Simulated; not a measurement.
**¹⁷O NMR of the central transition in YPH₄O₆**

Cell: a computed structure from the Materials Project (it need not be an observed phase), atoms as given.

```cif
data_YPH4O6
_symmetry_space_group_name_H-M 'C2/c'
_symmetry_Int_Tables_number 15
_cell_length_a 6.2492
_cell_length_b 15.0481
_cell_length_c 5.6122
_cell_angle_alpha 90.000
_cell_angle_beta 115.364
_cell_angle_gamma 90.000
loop_
_atom_site_label
_atom_site_type_symbol
_atom_site_symmetry_multiplicity
_atom_site_Wyckoff_symbol
_atom_site_fract_x
_atom_site_fract_y
_atom_site_fract_z
Y Y 4 e 0.5000 0.6720 0.2500
H3 H 8 f 0.2368 0.0839 0.7549
H7 H 8 f 0.2401 0.0024 0.5730
P P 4 e 0.5000 0.1677 0.2500
O13 O 8 f 0.7209 0.1113 0.4223
O17 O 8 f 0.5883 0.2264 0.0824
O21 O 8 f 0.2095 0.0672 0.5726
```

One atom of each set is listed; the run and its k-mesh use a cell of 24 atoms with edges of 8.15, 8.15, 5.61 Å.

Computed with an electronic-structure code: DFT, PBE, plane waves and PAW, scalar-relativistic, 420 eV cutoff, Γ-centred 5×5×5 k-points, Fermi–Dirac smearing 0.02 eV.

¹⁷O has I = 5/2 and Q = -25.58 mb (Pyykkö 2018); at 23.5 T its Larmor frequency is ν₀ = 135.7 MHz. Only the quadrupole interaction is simulated: positions count from each site's isotropic chemical shift, and J coupling is left out, as are shift anisotropy and dipolar coupling, which fast spinning averages.

(1) What does the ¹⁷O spectrum (fast magic-angle spinning) show for each site?

## Answers

(1) 

| site | first shell | C_Q (MHz) | η | P_Q (MHz) | δ_QIS (ppm) | breadth (kHz) |
| --- | --- | --- | --- | --- | --- | --- |
| O13 | 1 P at 1.55 Å; also 2 H at 1.73–1.76 Å, 1 Y at 2.50 Å | -4.94 | 0.22 | 4.98 | -8.07 | 2.48 |
| O17 | 1 P at 1.55 Å, 2 Y at 2.29–2.47 Å | -5.14 | 0.27 | 5.20 | -8.82 | 2.73 |
| O21 | 2 H at 0.99 Å, angle 107°; also 1 Y at 2.33 Å | 8.74 | 0.67 | 9.38 | -28.7 | 8.96 |

δ_QIS = −(ν_Q²/30ν₀²)[I(I+1) − 3/4](1 + η²/3) × 10⁶ ppm with ν_Q = 3|C_Q|/[2I(2I−1)]; it falls as 1/B₀² in ppm, and the breadth as 1/B₀ in kHz.

At O13 V_zz points along its bond to P (within 3°). At O17 V_zz points along its shortest bond, to P (within 2°). At O21 V_zz stands upright on the plane of its two bonds (within 3°).

The largest force is 0.3 eV/Å, so the atoms aren't at the calculated equilibrium and relaxing them would move these values. Without spin–orbit coupling (the program notes it for Y) the gradients can shift by some per cent, and by up to a factor of two, as the program warns.

Time and hardware: the run behind this (24 atoms in its input) took 37 s of wall time on one thread of Intel Xeon 6975P-C (Granite Rapids). Command: `dft run input.yaml --threads 1 --pin off --max-ram 2560MiB --backend cpu --events-out ev --progress --plain --runs-dir out`. The host was shared, so the time is rough. The program was a development build.
